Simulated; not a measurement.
A plane-wave DFT run (scalar-relativistic PAW potentials unless the input names others): input and command.

```yaml
crystal:
  lattice:
    - [4.1446423162, 0.0, 0.0]
    - [0.0, 2.9476312547, 3.0322326072]
    - [0.0, -2.9476312547, 3.0322326072]
  atoms:
    - { symbol: Zr, position: [0.5, 0.5081729741, 0.5081729741] }
    - { symbol: Pb, position: [0.0, 0.9454521776, 0.9454521776] }
    - { symbol: O, position: [0.5, 0.0321600216, 0.5625722043] }
    - { symbol: O, position: [0.5, 0.5625722043, 0.0321600216] }
    - { symbol: O, position: [0.0, 0.5586416224, 0.5586416224] }
basis:
  ecutwfc: 420
kpoints:
  mp_grid: { grid: [6, 6, 6] }
  KSPACING: 400
hamiltonian:
  xc: pbesol
scf:
  occupations: { method: gaussian, width: 0.02 }
  max_iter: 50
output:
  forces: true
  eigenvalues: true
  stress: true
```

```bash
dft run input.yaml --threads 1 --pin off --max-ram 2560MiB --backend cpu --events-out ev --progress --plain --runs-dir out
```

Problem. What is wrong with this input?

Solution. The program refuses it, because of a keyword of another program (kpoints.KSPACING: not typed → 400). Without that key it is accepted.

Abridged log:
```
Error: YAML parse error: error: line 16 column 3: unknown field `KSPACING`, expected one of mp_grid, list, band_path, initial_grid, further_shifts
  --> <input>:16:3
   |
14 | kpoints:
15 |   mp_grid: { grid: [6, 6, 6] }
16 |   KSPACING: 400
   |   ^ unknown field `KSPACING`, expected one of mp_grid, list, band_path, initial_grid, further_shifts
17 | hamiltonian:
18 |   xc: pbesol
   |
```